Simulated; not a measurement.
# BiO (R3m): notebook

One crystal, BiO, is run at these levels: PBE, LDA; tasks: single point, equation of state.

All numbers are computed with an electronic-structure code; they aren't measurements. Logs are shortened: lines on timing, memory, paths and dates and some standing lists are left out, and cuts for length are marked.

## Step 1: The crystal as given

It takes space group R3m (No. 160, trigonal). Conventional cell: a = 4.000 Å, b = 4.000 Å, c = 9.367 Å, α = 90.00°, β = 90.00°, γ = 120.00°. Bi (site symmetry 3m) is surrounded by 4 O at 2.41 to 2.44 Å. Around O (site symmetry 3m) lie 4 Bi at 2.41 to 2.44 Å.

The cell comes from a database or a generator and needn't be the stable form of this composition.

## Step 2: Single point, PBE, 20.33 Å³/atom (volume scaled by 0.94)

input.yaml

```yaml
crystal:
  lattice:
    - [1.9590728313, 1.1310712265, 3.0585898092]
    - [-1.9590728313, 1.1310712265, 3.0585898092]
    - [0.0, -2.262142453, 3.0585898092]
  atoms:
    - { symbol: Bi, position: [0.007272, 0.007272, 0.007272] }
    - { symbol: O, position: [0.267728, 0.267728, 0.267728] }
kpoints:
  mp_grid: { grid: [8, 8, 8] }
scf:
  occupations: { method: fermi_dirac, width: 0.05 }
hamiltonian:
  xc: pbe
  pseudopotentials: { kind: all_electron, lapw: { basis_error: 0.0005 } }
output:
  forces: true
  stress: true
  eigenvalues: true
```

Potentials or basis: all-electron LAPW, scalar-relativistic.

Launch:

```
dft run input.yaml --threads 1 --pin off --max-ram 3072MiB --backend cpu --events-out ev --progress --plain --runs-dir out
```

The log of the run:

```text
Warning: RAYON_NUM_THREADS=1 ignored (pool sized by the plan → 1); use --threads N
LAPW: plane waves up to 9.354 Å⁻¹, error target 5.0e-4 eV per atom; small_component_spin mean_spin; O in spheres of 1.044 Å, 8 of its electrons in bands, Dirac shells []; Bi in spheres of 1.315 Å, 47 of its electrons in bands, Dirac shells [] (how accurate: hamiltonian.pseudopotentials.lapw.basis_error, Limitations)
Engine: dft, aarch64-unknown-linux-gnu
Pseudopotentials: kind: all_electron
Pseudopotential: Bi, LAPW, valence charge 47, lapw/all_electron/scalar/gaussian/Bi, Koelling and Harmon's equation, gaussian nucleus
Pseudopotential: O, LAPW, valence charge 8, lapw/all_electron/scalar/gaussian/O, Koelling and Harmon's equation, gaussian nucleus
Functional definition: PBE
  parameter kappa = 0.804
  parameter beta = 0.06672455060314922
  exchange = pbe_x(kappa = kappa, mu = beta*pi^2/3)
  correlation = pbe_c(beta = beta)
Crystal: 2 atoms, lattice volume = 40.664 Å³
Basis set: ecut = 333.3375688744316 eV, 543 PW (Γ), exchange–correlation at level 2
Bands: 33, of which v1, the nominal top of the filled ones, is band 28 counted from 1 (27 counted from 0)
Symmetry: 6 space group operations
Space group: R3m (ITA 160), of the structure as read, at distance tolerance 3.4e-5 Å
k-points: 65 of 512 (time reversal used)
Non-local potential: Bi, projectors of the file, none
Non-local potential: O, projectors of the file, none
Initial density: superposition of atomic densities (chi_scale 0.1, normalization cell, long waves kept (reshape's long-wave potential 0.00 eV rms))
Initial wavefunctions: plane waves of lowest kinetic energy (no species holds an atomic orbital)
Functional: x = pbe(κ = 0.804, μ = 0.2195149727645171), c = pbe(β = 0.06672455060314922)
iter 1 solved again at ethr=7.86e-3 eV; its pass at ethr=1.00e-1 eV (dr2=4.33e0 eV) is discarded
SCF iter   1: F=—  HF=-587754.950290 eV  |F-HF|=—  |Δ(HF+E_count)|=         —  Δρ=8.24e-2  dr2=4.32e0  ethr=7.86e-3  ⟨swp⟩=2.0  Hψ=12534  notcnv=0
preconditioner: auto → LDOS  [metal: Δε(μ)=0.022 eV  Ē_g=21.986 eV  σ=0.050 eV  W_gap=0.11  n_scr=14 (ndim 8)  ℏωp=26.7 eV  f_vac=0.202  D(μ)=2.15/eV (n_scr^D=14)  β→1.0]
SCF iter   2: F=—  HF=-587753.072366 eV  |F-HF|=—  |Δ(HF+E_count)|=    1.88e0  Δρ=3.83e-2  dr2=1.05e0  ethr=7.86e-3  ⟨swp⟩=2.0  Hψ=5662  notcnv=0
iter 3 solved again at ethr=5.34e-5 eV; its pass at ethr=1.92e-3 eV (dr2=2.94e-2 eV) is discarded
SCF iter   3: F=—  HF=-587752.828055 eV  |F-HF|=—  |Δ(HF+E_count)|=   2.44e-1  Δρ=7.39e-3  dr2=2.93e-2  ethr=5.34e-5  ⟨swp⟩=2.0  Hψ=11039  notcnv=0
SCF iter   4: F=—  HF=-587752.846905 eV  |F-HF|=—  |Δ(HF+E_count)|=         —  Δρ=3.19e-3  dr2=6.11e-3  ethr=5.33e-5  ⟨swp⟩=3.0  Hψ=6818  notcnv=0
the basis was enlarged: its passes take 263.0 KiB over the memory plan, 1 of 1 planned eigensolver slots
SCF iter   5: F=—  HF=-587752.845210 eV  |F-HF|=—  |Δ(HF+E_count)|=   1.69e-3  Δρ=1.34e-3  dr2=1.14e-3  ethr=1.11e-5  ⟨swp⟩=3.0  Hψ=6655  notcnv=0
SCF iter   6: F=—  HF=-587752.844299 eV  |F-HF|=—  |Δ(HF+E_count)|=   9.11e-4  Δρ=5.21e-4  dr2=1.88e-4  ethr=2.06e-6  ⟨swp⟩=2.4  Hψ=6193  notcnv=0
SCF iter   7: F=—  HF=-587752.844345 eV  |F-HF|=—  |Δ(HF+E_count)|=   4.62e-5  Δρ=1.32e-4  dr2=1.01e-5  ethr=3.43e-7  ⟨swp⟩=3.0  Hψ=6381  notcnv=0
SCF iter   8: F=—  HF=-587752.844352 eV  |F-HF|=—  |Δ(HF+E_count)|=   6.94e-6  Δρ=4.81e-5  dr2=1.41e-6  ethr=1.83e-8  ⟨swp⟩=3.0  Hψ=6487  notcnv=0
SCF iter   9: F=—  HF=-587752.844353 eV  |F-HF|=—  |Δ(HF+E_count)|=   6.30e-7  Δρ=1.71e-5  dr2=1.13e-7  ethr=2.57e-9  ⟨swp⟩=3.0  Hψ=6467  notcnv=0
SCF iter  10: F=-587752.844353 eV  HF=-587752.844353 eV  |F-HF|=6.29e-8  |Δ(HF+E_count)|=   1.01e-7  Δρ=6.94e-6  dr2=1.14e-8  ethr=2.05e-10  ⟨swp⟩=3.0  Hψ=6490  notcnv=0
SCF 1 converged in 10 iterations: F = -587752.844353 eV  dr2 = 1.14e-8
SCF converged after 10 iterations
Free energy (F): -587752.844353 eV
Harris-Foulkes:  -587752.844353 eV  (|F-HF|=6.29e-8)
Internal energy: -587752.832947 eV  (E = F + TS)
E sigma→0 (E₀):  -587752.838650 eV
Entropy (-TS):   -0.011406 eV (-5.703 meV/atom)
Fermi energy:    14.132769 eV
--- Per-component energies (eV) ---
  E_band       = -7784.270249
  E_kinetic    = 680083.156077
  E_xc         = -11037.706189
  E_electrostatic = -1256798.282836  (all electrons and nuclei)
  E_smearing   = -0.011406  (= −TS)
  E_closure    = 0.000000  (closes the sum)
  E_atoms      = -587743.010405  (free atoms, spherical and without spin; not in F)
  Σ components = -587752.844353   (vs F -587752.844353, Δ=0.00e0)
  Basis errors (estimates in eV, not in F): energy 2.1e-4 per atom: plane waves 1.9e-4 (1.2e-4 summed), levels above the bands 1.4e-85, relativity 1.8e-8, radial functions 1.8e-5, core shells 1.4e-8; eigenvalues (radial functions only) 2.0e-6; not estimated: angular momenta, meshes, grids; target (lapw.basis_error) 5.0e-4; muffin-tin radii O 1.044 Å, Bi 1.315 Å
--- Forces (eV/Å), atoms counted from 1 ---
  atom   1  Bi    -0.00000000    -0.00000000    -0.01588999
  atom   2  O      0.00000000     0.00000000     0.01587447
  max |Σ_I F_I| component: 1.55e-5 eV/Å
--- Stress (GPa, compression-positive) ---
        6.329901      -0.000000       0.000000
       -0.000000       6.329901      -0.000000
        0.000000       0.000000       5.666483
  P = ⅓ Tr σ = 6.1088 GPa (61.088 kbar)
--- Band table (eV; the first three rows and the last of 65) ---
  k-point 0: bands = ["-493.1376", "-412.0335", "-412.0335", "-412.0278", "-412.0278", "-412.0232", "-140.1002", "-135.2207", "-135.2204", "-135.2176", "-135.2176", "-135.2128", "-135.2128", "-135.2105", "-78.3700", "-78.3700", "-78.3613", "-9.8109", "-9.8109", "-9.7896", "-9.7555", "-9.7555", "-6.0240", "3.8276", "9.4737", "9.4737", "9.7344", "16.3854", "16.3854", "16.7428", "19.7777", "24.1659", "24.1659"]
  k-point 1: bands = ["-493.1376", "-412.0335", "-412.0335", "-412.0278", "-412.0278", "-412.0232", "-140.1002", "-135.2207", "-135.2204", "-135.2176", "-135.2176", "-135.2128", "-135.2128", "-135.2105", "-78.3701", "-78.3700", "-78.3614", "-9.8243", "-9.8059", "-9.7854", "-9.7555", "-9.7543", "-5.9166", "3.6405", "9.3825", "9.5122", "9.6554", "15.5027", "16.5340", "16.7607", "20.9342", "23.5806", "23.6823"]
  k-point 2: bands = ["-493.1376", "-412.0335", "-412.0335", "-412.0278", "-412.0278", "-412.0232", "-140.1002", "-135.2207", "-135.2204", "-135.2176", "-135.2176", "-135.2128", "-135.2128", "-135.2105", "-78.3701", "-78.3700", "-78.3614", "-9.8581", "-9.7977", "-9.7805", "-9.7515", "-9.7438", "-5.6401", "3.1689", "9.1764", "9.4399", "9.5418", "14.5635", "16.8216", "16.8433", "21.3087", "23.2067", "23.9090"]
  k-point 64: bands = ["-493.1376", "-412.0335", "-412.0335", "-412.0278", "-412.0278", "-412.0232", "-140.1002", "-135.2207", "-135.2204", "-135.2176", "-135.2176", "-135.2128", "-135.2128", "-135.2105", "-78.3701", "-78.3701", "-78.3617", "-9.9133", "-9.7963", "-9.7963", "-9.7204", "-9.7204", "-5.1412", "2.8766", "8.7798", "8.9075", "8.9075", "14.5336", "16.5647", "16.5647", "20.5113", "24.0413", "24.0413"]
```

It took 92 s on 1 thread of Arm Neoverse N1, shared host; peak memory 0.42 GiB.

What came out:

| Item | Value |
| --- | --- |
| Free energy | -587752.8444 eV |
| Pressure | 6.1 GPa |
| Largest force | 0.016 eV/Å |
| Band gap on the k mesh | none (metal or under the smearing width) |

Caveat: spin-orbit coupling is left out, which moves the levels of the heavy elements; an odd number of electrons without spin polarisation forces a metal; a magnetic or distorted state may lie lower.

## Step 3: Single point, PBE, 20.76 Å³/atom (volume scaled by 0.96)

input.yaml: that of step 2 with these lines changed.

```diff
@@ -2,5 +2,5 @@
   lattice:
-    - [1.9590728313, 1.1310712265, 3.0585898092]
-    - [-1.9590728313, 1.1310712265, 3.0585898092]
-    - [0.0, -2.262142453, 3.0585898092]
+    - [1.9728695734, 1.1390367793, 3.0801298838]
+    - [-1.9728695734, 1.1390367793, 3.0801298838]
+    - [0.0, -2.2780735586, 3.0801298838]
   atoms:
```

Potentials or basis: all-electron LAPW, scalar-relativistic.

Launch:

```
dft run input.yaml --threads 1 --pin off --max-ram 3072MiB --backend cpu --events-out ev --progress --plain --runs-dir out
```

It took 90 s on 1 thread of Arm Neoverse N1, shared host; peak memory 0.41 GiB.

Results (log left out):

| Item | Value |
| --- | --- |
| Free energy | -587752.8716 eV |
| Pressure | 4.0 GPa |
| Largest force | 0.005 eV/Å |
| Band gap on the k mesh | none (metal or under the smearing width) |

Caveat: spin-orbit coupling is left out, which moves the levels of the heavy elements; an odd number of electrons without spin polarisation forces a metal; a magnetic or distorted state may lie lower.

## Step 4: Single point, PBE, 21.20 Å³/atom (volume scaled by 0.98)

input.yaml: that of step 3 with these lines changed.

```diff
@@ -2,5 +2,5 @@
   lattice:
-    - [1.9728695734, 1.1390367793, 3.0801298838]
-    - [-1.9728695734, 1.1390367793, 3.0801298838]
-    - [0.0, -2.2780735586, 3.0801298838]
+    - [1.9864760004, 1.1468924536, 3.1013728301]
+    - [-1.9864760004, 1.1468924536, 3.1013728301]
+    - [0.0, -2.2937849072, 3.1013728301]
   atoms:
```

Launch:

```
dft run input.yaml --threads 1 --pin off --max-ram 3072MiB --backend cpu --events-out ev --progress --plain --runs-dir out
```

Run time: 90 s. Hardware: 1 thread of Arm Neoverse N1, shared host; peak memory 0.42 GiB.

It converged, with:

```yaml
Free_energy: -587752.8880 eV
Pressure: 2.1 GPa
Largest_force: 0.004 eV/Å
Band_gap_on_the_k_mesh: none (metal or under the smearing width)
```

Caveat: spin-orbit coupling is left out, which moves the levels of the heavy elements; an odd number of electrons without spin polarisation forces a metal; a magnetic or distorted state may lie lower.

## Step 5: Single point, PBE, 21.63 Å³/atom

input.yaml: that of step 4 with these lines changed.

```diff
@@ -2,5 +2,5 @@
   lattice:
-    - [1.9864760004, 1.1468924536, 3.1013728301]
-    - [-1.9864760004, 1.1468924536, 3.1013728301]
-    - [0.0, -2.2937849072, 3.1013728301]
+    - [1.9998985427, 1.154641962, 3.1223286876]
+    - [-1.9998985427, 1.154641962, 3.1223286876]
+    - [0.0, -2.309283924, 3.1223286876]
   atoms:
```

Launch:

```
dft run input.yaml --threads 1 --pin off --max-ram 3072MiB --backend cpu --events-out ev --progress --plain --runs-dir out
```

Wall time 95 s (1 thread of Arm Neoverse N1, shared host); peak memory 0.41 GiB.

The run converged. Its results:

- Free energy: -587752.8948 eV
- Pressure: 0.4 GPa
- Largest force: 0.014 eV/Å
- Band gap on the k mesh: none (metal or under the smearing width)

Caveat: spin-orbit coupling is left out, which moves the levels of the heavy elements; an odd number of electrons without spin polarisation forces a metal; a magnetic or distorted state may lie lower.

(Part 1 of 2 ends here.)
